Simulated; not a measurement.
**SrCoO₃, relaxation**

Input:

```yaml
crystal:
  lattice:
    - [3.88209302, 0.0, 0.0]
    - [0.0, 7.76418604, 0.0]
    - [0.0, 0.0, 3.88209302]
  atoms:
    - { symbol: Sr, position: [0.0, 0.0, 0.0] }
    - { symbol: Sr, position: [0.0, 0.5, 0.0] }
    - { symbol: Co, position: [0.5, 0.25, 0.5], spin: 3.0 }
    - { symbol: Co, position: [0.5, 0.75, 0.5], spin: 3.0 }
    - { symbol: O, position: [0.5, 0.25, 0.0] }
    - { symbol: O, position: [0.5, 0.75, 0.0] }
    - { symbol: O, position: [0.0, 0.25, 0.5] }
    - { symbol: O, position: [0.0, 0.75, 0.5] }
    - { symbol: O, position: [0.5, 0.0, 0.5] }
    - { symbol: O, position: [0.5, 0.5, 0.5] }
  symmetry: { detect: false, time_reversal: true }
kpoints:
  mp_grid: { grid: [6, 3, 6], shift: [0, 0, 0] }
magnetization:
  spin_polarized: true
scf:
  occupations: { method: methfessel_paxton, width: 0.0384 }
  lower_state_search: "off"
hamiltonian:
  pseudopotentials: { kind: paw }
  xc: pbe
  hubbard: { projectors: atomic, sites: [{ species: Co, l: d, u_eff: 5.17 }] }
basis:
  ecutwfc: 420
  fft_grid_basis: typed
relax:
  max_steps: 40
  cell: { p_target: 0.0 }
output:
  forces: true
  stress: true
  eigenvalues: true
  bader: true
  populations: true
  elf: true
  write_potential: true
  volumetric_format: npy
  dos:
    e_range: [-12, 8]
    de: 0.05
    projected: { site_lists: { Co: [Co], O: [O], Sr: [Sr] } }
  write_density: true
checkpoint:
  read: saved_state
```

Launch command:

```bash
dft run input.yaml --threads 2 --pin off --max-ram 4096MiB --backend cpu --events-out ev --progress --plain --runs-dir out
```

Origin of the cell: a database entry, scaled a little.

The saved state is a converged single point of the same cell, with its larger moments on Co3 up, Co4 up, O5 down, O6 down, O7 down, O8 down, O9 down, O10 down.

The program first moved the atoms by about 0.01 Å at random, to leave a saddle point that the symmetry would hold.

Excerpt of the output:

```
the start keeps a symmetry that the run doesn't impose, so 10 atoms are moved at random by 1.00e-2 Å, to let the relaxation leave a saddle point. relax.escape_saddle: false keeps them in place
Pseudopotentials: kind: paw
Pseudopotential: Sr, paw, valence charge 10, recommended cutoff 420 eV (normal), Sr.paw
Pseudopotential: Co, paw, valence charge 17, recommended cutoff 420 eV (normal), Co.paw
Pseudopotential: O, paw, valence charge 6, recommended cutoff 420 eV (normal), O.paw
Functional definition: PBE
  exchange = pbe_x(kappa = kappa, mu = beta*pi^2/3)
  correlation = pbe_c(beta = beta)
Crystal: 10 atoms, lattice volume = 117.011 Å³
Basis set: ecut = 420 eV, 2329 PW (Γ), exchange–correlation on 54×108×54 points (8 copies of the dense FFT grid, shifted against one another)
Bands: 58, of which v1, the nominal top of the filled ones, is band 45 counted from 1 (44 counted from 0)
[… 10 lines left out …]
Starting moments: Σ|m| = 6 μB on 2 of 10 sites; this step starts from the density that it was given
Functional: x = pbe(κ = 0.804, μ = 0.219515), c = pbe(β = 0.066725)
SCF iter   1: F=—  HF=-20739.996933 eV  Δρ=2.07e-2  dr2=7.92e-2  dr2_m=1.13e-1  M=1.998 μB ∫|m|=6.197 μB  defer=1
SCF iter   2: F=—  HF=-20740.408312 eV  S|Δr|=    0.00e0  Δρ=1.46e-2  dr2=2.99e-2  dr2_m=5.36e-2  M=1.999 μB ∫|m|=6.214 μB  defer=9
SCF iter   3: F=—  HF=-20740.749564 eV  S|Δr|=    0.00e0  Δρ=7.70e-3  dr2=5.22e-3  dr2_m=2.67e-2  M=1.999 μB ∫|m|=6.224 μB  defer=17
SCF iter   4: F=—  HF=-20740.884686 eV  S|Δr|=    0.00e0  Δρ=3.60e-3  dr2=2.37e-4  dr2_m=1.35e-2  M=1.999 μB ∫|m|=6.220 μB  defer=18
SCF iter   5: F=—  HF=-20740.945360 eV  S|Δr|=    0.00e0  Δρ=2.51e-3  dr2=1.01e-4  dr2_m=6.68e-3  M=1.999 μB ∫|m|=6.217 μB  defer=20
SCF iter   6: F=—  HF=-20740.977627 eV  S|Δr|=    0.00e0  Δρ=1.78e-3  dr2=2.83e-5  dr2_m=3.32e-3  M=1.999 μB ∫|m|=6.213 μB  defer=22
[… 10 lines left out …]
SCF iter  17: F=—  HF=-20741.011432 eV  S|Δr|=    0.00e0  Δρ=2.08e-5  dr2=8.92e-7  dr2_m=1.02e-7  M=1.998 μB ∫|m|=6.196 μB  defer=26
SCF iter  18: F=—  HF=-20741.011434 eV  S|Δr|=    0.00e0  Δρ=1.48e-5  dr2=5.55e-8  dr2_m=7.32e-8  M=1.998 μB ∫|m|=6.196 μB
SCF iter  19: F=—  HF=-20741.011436 eV  S|Δr|=    0.00e0  Δρ=1.24e-5  dr2=4.58e-8  dr2_m=4.58e-8  M=1.998 μB ∫|m|=6.195 μB
SCF iter  20: F=—  HF=-20741.011438 eV  S|Δr|=    0.00e0  Δρ=1.06e-5  dr2=6.98e-8  dr2_m=3.86e-8  M=1.998 μB ∫|m|=6.196 μB
SCF iter  21: F=—  HF=-20741.011441 eV  S|Δr|=    0.00e0  Δρ=8.35e-6  dr2=3.60e-8  dr2_m=1.93e-8  M=1.998 μB ∫|m|=6.196 μB
SCF iter  22: F=-20741.011444 eV  HF=-20741.011444 eV  S|Δr|=    0.00e0  Δρ=6.64e-6  dr2=6.89e-8  dr2_m=1.12e-8  M=1.998 μB ∫|m|=6.196 μB
relax step   1: F+E_penalty+E_count = -20741.008557 eV  Δ(F+E_penalty+E_count) = +0.000e0 eV  max|allowed force component| = 1.099e-1 eV/Å  Δτ_max = 0.0000 Å  P = +1.520 GPa  Ω = 117.011 Å³ […]
relax step   2: F+E_penalty+E_count = -20741.011925 eV  Δ(F+E_penalty+E_count) = -3.368e-3 eV  max|allowed force component| = 7.523e-2 eV/Å  Δτ_max = 0.0228 Å  P = +0.630 GPa  Ω = 117.851 Å³ […]
relax step   3: F+E_penalty+E_count = -20741.011610 eV  Δ(F+E_penalty+E_count) = +3.147e-4 eV  max|allowed force component| = 9.032e-3 eV/Å  Δτ_max = 0.0109 Å  P = -0.035 GPa  Ω = 118.484 Å³ […]
relax step   4: F+E_penalty+E_count = -20741.011363 eV  Δ(F+E_penalty+E_count) = +2.478e-4 eV  max|allowed force component| = 3.476e-2 eV/Å  Δτ_max = 0.0149 Å  P = +0.003 GPa  Ω = 118.450 Å³ […]
relax step   5: F+E_penalty+E_count = -20741.011786 eV  Δ(F+E_penalty+E_count) = -1.752e-4 eV  max|allowed force component| = 2.427e-3 eV/Å  Δτ_max = 0.0030 Å  P = -0.005 GPa  Ω = 118.455 Å³ […]
relax step   6: F+E_penalty+E_count = -20741.019671 eV  Δ(F+E_penalty+E_count) = -7.885e-3 eV  max|allowed force component| = 2.426e-3 eV/Å  Δτ_max = 0.0000 Å  P = +0.102 GPa  Ω = 118.455 Å³  stress off target by 1.15e-1 GPa […]
relax step   7: F+E_penalty+E_count = -20741.019283 eV  Δ(F+E_penalty+E_count) = +3.880e-4 eV  max|allowed force component| = 3.101e-3 eV/Å  Δτ_max = 0.0004 Å  P = +0.012 GPa  Ω = 118.546 Å³ […]
relax step   8: F+E_penalty+E_count = -20741.019846 eV  Δ(F+E_penalty+E_count) = -5.628e-4 eV  max|allowed force component| = 3.106e-3 eV/Å  Δτ_max = 0.0000 Å  P = +0.015 GPa  Ω = 118.546 Å³  stress off target by 1.74e-2 GPa […]
WARN: the relaxation ended near the 32 symmetry operations of its rattled start. A stable structure does so, and so can a saddle point along a move or strain that wasn't checked. `relax.rando […]
SCF 9 converged in 10 iterations: F = -20741.019846 eV  dr2 = 6.57e-11
basis re-selected at this cell: Δ(F+E_penalty+E_count) = -5.628e-4 eV, ΔP = +0.003 GPa vs the last step (what re-selecting the basis moved, of the pressure what is left beyond the Pulay corre […]
SCF converged after 10 iterations
Stability not checked: this state was not tested for a lower state beside it, because cold or Methfessel-Paxton smearing, or corrected tetrahedra, fill the levels in a way that the test cannot read (fill_not_monotonic; […]
Magnetization: 1.9996 μB (45.9998 up, 44.0002 down)
Absolute magnetization: 6.3055 μB (∫|ρ↑−ρ↓|, with the PAW one-centre terms)
Spin contamination: 1.8126 ħ² per cell (⟨S²⟩ above its minimum at these occupations)
Per-site moments (μB) at R_I (Å): [(0.008494, 1.134462), (0.008488, 1.134237), (1.896392, 0.802601), (1.896534, 0.802675), (-0.336401, 0.804620), (-0.336387, 0.804722), (-0.331195, 0.805069), […]
Free energy (F): -20741.019846 eV
Harris-Foulkes:  -20741.019846 eV  (|F-HF|=2.55e-11)
Internal energy: -20741.019662 eV  (E = F + TS)
E sigma→0 (E₀):  -20741.019800 eV
Entropy (-TS):   -0.000184 eV (-0.018 meV/atom)
Fermi energy:    9.152917 eV
--- Per-component energies (eV) ---
  E_band       = -881.765163
  E_kinetic    = 2424.256841
  E_local      = -10947.637903  (includes V_loc(G=0)·N_el)
  E_nonlocal   = 1602.298366
  E_hartree    = 4307.228851
  E_xc         = -1103.252096
  E_vxc        = -1293.816198  (∫ρ·V_xc dr)
  E_hubbard    = 4.232467  (on-site DFT+U / exact-exchange correction)
  E_vhub       = -30.301062  (the Hubbard potential's part of the band-sum identity)
  E_paw        = -9357.333676  (= ΣΔE_a)
  E_vpaw       = -1251.037849  (= ΣTr[D̂ρ^β])
  E_aug_tail   = 0.014741  (compensation charges beyond the density's cutoff)
  E_ewald      = -7670.827252
  E_smearing   = -0.000184  (= −TS)
  Σ components = -20741.019846   (vs F -20741.019846, Δ=0.00e0)
--- Forces (eV/Å), atoms counted from 1 ---
  atom   1  Sr    -0.000638    -0.000110    -0.000293
  atom   2  Sr    -0.000583    -0.000420     0.000059
  atom   3  Co     0.000069     0.001547    -0.003106
  atom   4  Co     0.000246    -0.000088     0.001328
  atom   5  O      0.000132    -0.000032     0.001874
  atom   6  O      0.000646     0.000576    -0.001303
  atom   7  O      0.000402    -0.000071     0.000818
  atom   8  O     -0.000661     0.000197     0.000356
  atom   9  O      0.000341    -0.001036     0.000436
  atom  10  O      0.000048    -0.000562    -0.000169
  max |Σ_I F_I| component: 2.13e-6 eV/Å
--- Stress (GPa, compression-positive) ---
        0.017017      -0.000279      -0.000721
       -0.000272       0.013193       0.000682
       -0.000734       0.000688       0.015697
  P = ⅓ Tr σ = 0.0153 GPa (0.153 kbar)
Occupation matrices written to <dir>
--- Relaxed structure (6 steps of the walk, 5 accepted, 2 SCFs on fresh bases) ---
  F+E_penalty+E_count = -20741.019846 eV   max|allowed force component| = 3.106e-3 eV/Å   (the final SCF, on the basis selected at the relaxed cell)
  cell:  # Å, volume = 118.5461 Å³
    - [3.903414, 0.002899, 2.315e-5]
    - [0.005798, 7.783437, -4.085e-5]
    - [2.315e-5, -2.042e-5, 3.901859]
  atoms:
    - { symbol: Sr, position: [-0.000178, 0.000470, -0.001261] }
    - { symbol: Sr, position: [-0.000177, 0.500477, 0.002637] }
    - { symbol: Co, position: [0.499783, 0.250452, 0.500742] }
    - { symbol: Co, position: [0.499794, 0.750471, 0.500669] }
    - { symbol: O, position: [0.499763, 0.250469, 0.000656] }
    - { symbol: O, position: [0.499716, 0.750437, 0.000691] }
    - { symbol: O, position: [-0.000224, 0.250478, 0.500537] }
    - { symbol: O, position: [-0.000205, 0.750468, 0.500635] }
    - { symbol: O, position: [0.499761, 0.000473, 0.499763] }
    - { symbol: O, position: [0.499796, 0.500466, 0.501581] }
--- Löwdin populations: 10 sites ---
  site symbol       q [e]    m [muB]
     0     Sr      8.3036     0.0134
     1     Sr      8.3036     0.0134
     2     Co     15.6736     2.0412
     3     Co     15.6736     2.0412
     4      O      6.8908    -0.3748
     5      O      6.8908    -0.3748
     6      O      6.8940    -0.3685
     7      O      6.8940    -0.3684
     8      O      6.8934    -0.3479
     9      O      6.8932    -0.3483
  spilling = 0.007661 (of n_electrons = 90.000000)
--- Bader charges: 10 sites ---
  site symbol  charge [e]  shift [e]    m [muB]
     0     Sr      1.6021     0.0000     0.0170
     1     Sr      1.6021     0.0000     0.0170
     2     Co      1.5109     0.0022     2.0283
     3     Co      1.5109     0.0022     2.0284
     4      O     -1.0349     0.0007    -0.3590
     5      O     -1.0349     0.0007    -0.3590
     6      O     -1.0381     0.0007    -0.3528
     7      O     -1.0381     0.0007    -0.3527
     8      O     -1.0400     0.0008    -0.3335
     9      O     -1.0399     0.0008    -0.3338
  estimated error of the sums over rays = 3.8e-4 e
```

The starting structure.

Space group Pm-3m (No. 221); the run's cell has a = 3.882 Å, b = 7.764 Å, c = 3.882 Å, α = 90.00°, β = 90.00°, γ = 90.00°. Shortest distances: Co–O 1.94 Å, O–Sr 2.75 Å, O–O 2.75 Å, Co–Sr 3.36 Å.

After:

Space group P2/c (No. 13); the run's cell has a = 3.903 Å, b = 7.783 Å, c = 3.902 Å, α = 90.00°, β = 90.00°, γ = 89.91°. Shortest distances: Co–O 1.95 Å, O–Sr 2.75 Å, O–O 2.75 Å, Co–Sr 3.37 Å.

```
Free energy lowered by                                  : 1.1 meV/atom
Volume change                                           : 1.31 %
Final pressure                                          : 0.02 GPa
Relaxation steps listed                                 : 8
Site moments at the end (small spheres, which read low) : Co3 +1.9, Co4 +1.9, O5 -0.3, O6 -0.3, O7 -0.3, O8 -0.3, O9 -0.3, O10 -0.3 μB
Total moment                                            : 2.00 μB
```

Caveats: the displaced walk ended near the symmetry of the start; the magnetic state was chosen at the start cell and may not be the lowest after relaxing; the program displaced the start to leave a saddle point.

Time: 14 min on 2 threads of Arm Neoverse V1, on a shared host, peak memory 0.86 GiB, from a saved density.
